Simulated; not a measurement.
## GaAs: Sr on a Ga site

Computed with a plane-wave PAW code (scalar-relativistic, PAW set soft_2): PBEsol, collinear spin where a state has unpaired electrons to hold, 420 eV cutoff, k-mesh 2×2×2 shifted by half a step.

The relaxed host crystal (Kohn–Sham gap 0.43 eV over the whole zone):

```
CELL_PARAMETERS angstrom
0.00000 2.82893 2.82893
2.82893 0.00000 2.82893
2.82893 2.82893 0.00000
ATOMIC_POSITIONS crystal
Ga 0.00000 0.00000 0.00000
As 0.25000 0.25000 0.25000
```

Supercell of 32 atoms, rows of the matrix [[-1,-1,3],[-1,-1,-1],[3,-1,-1]] times the cell vectors; Sr on a Ga site at (0.000, 0.000, 0.000) in fractions of the cell above. Atoms are relaxed at the host's cell; charged cells sit in a uniform background.

Distances from the Sr atom (Å), by shell of the perfect crystal:

```
shell  perfect crystal  charge 0  charge -1
 4 As             2.45      2.85       2.82
```

| charge | moment of the cell (μB) | moment on Sr (μB) | gap of the cell on the mesh (eV) | carriers |
| --- | --- | --- | --- | --- |
| 0 | 1.00 | 0.04 | 0.00 | in a band of the host or near its edge |
| -1 | 0.00 | 0.00 | 1.47 | none in the bands |

On this mesh the host's own supercell has a gap of 2.03 eV.

At charge 0 a carrier lies in a band of the host or at its edge (levels aligned by the semicore states), so it isn't shown to be bound to the defect (semilocal functionals spread carriers too far and can miss a bound one), and no level is taken from that state.

Q: Which charge does the defect take as the Fermi level crosses the gap?

A: No transition between neighbouring charges can be given. Lowest charge for a Fermi level at mid gap: -1, at the conduction band bottom: -1 (among the charges 0, -1). With the Fermi level at the valence band top the state -1 costs 1.38 eV, and 1.17 eV with the Fermi level at mid gap, which lies 0.21 eV above the valence band top; atoms are taken from and to the elements' standard states.

No formation energy is given for the neutral state, since the neutral cell holds a carrier in a band.

Relaxed cell at charge -1:

```
GaAs Sr_Ga charge -1
1.0
     5.6579    5.6579   -5.6579
    -5.6579   -5.6579   -5.6579
    -5.6579    5.6579    5.6579
Sr Ga As
1 15 16
Direct
  0.2500 0.5000 0.2500
  0.5028 0.2440 0.2500
  0.7500 0.0000 0.2500
  0.7500 0.5000 0.7500
  0.9940 0.5000 0.5028
  0.2500 0.2440 0.5028
  0.5060 0.0088 0.5060
  0.7588 0.7560 0.5060
  0.9940 0.7528 0.2500
  0.5028 0.5000 0.9940
  0.7412 0.2472 0.9972
  0.9972 0.2472 0.7412
  0.2500 0.0000 0.7500
  0.5060 0.7560 0.7588
  0.9972 0.9912 0.9972
  0.2500 0.7528 0.9940
  0.2500 0.5000 0.9621
  0.4940 0.2474 0.9974
  0.7534 0.0034 0.0060
  0.7466 0.5000 0.5026
  0.9621 0.5000 0.2500
  0.2500 0.2121 0.2500
  0.5026 0.9966 0.2500
  0.7466 0.7526 0.2500
  0.9974 0.7440 0.9974
  0.5026 0.5000 0.7466
  0.7534 0.2560 0.7534
  0.9974 0.2474 0.4940
  0.2500 0.9966 0.5026
  0.5379 0.7879 0.5379
  0.0060 0.0034 0.7534
  0.2500 0.7526 0.7466
```

Caveats: semilocal functionals make gaps too small, which shifts levels too; small supercell, so energies and levels can be off by tenths of an eV; the atoms kept the symmetry of the start, so a distorted state could lie lower; the program doubts the potential alignment, as is usual in cells this small.

Timing: 6 of the runs behind this took 1.2 s to 2.1 min of wall time each (median 8 s), on 8 threads of Arm Neoverse V1. Among them: PBEsol cell relaxation (2 atoms), 2.5 s; PBEsol phonon run, 7.3 s; PBEsol single point (32 atoms), 8.7 s; PBEsol relaxation (2 runs, 32 atoms), 37 s to 2.1 min each. Launch command: `dft run input.yaml --threads 8 --pin off --max-ram 16384MiB --backend cpu --events-out ev --progress --plain --runs-dir out`. The times give a sense of scale, and aren't a controlled comparison. The machines were shared with other jobs. The program was a development build.
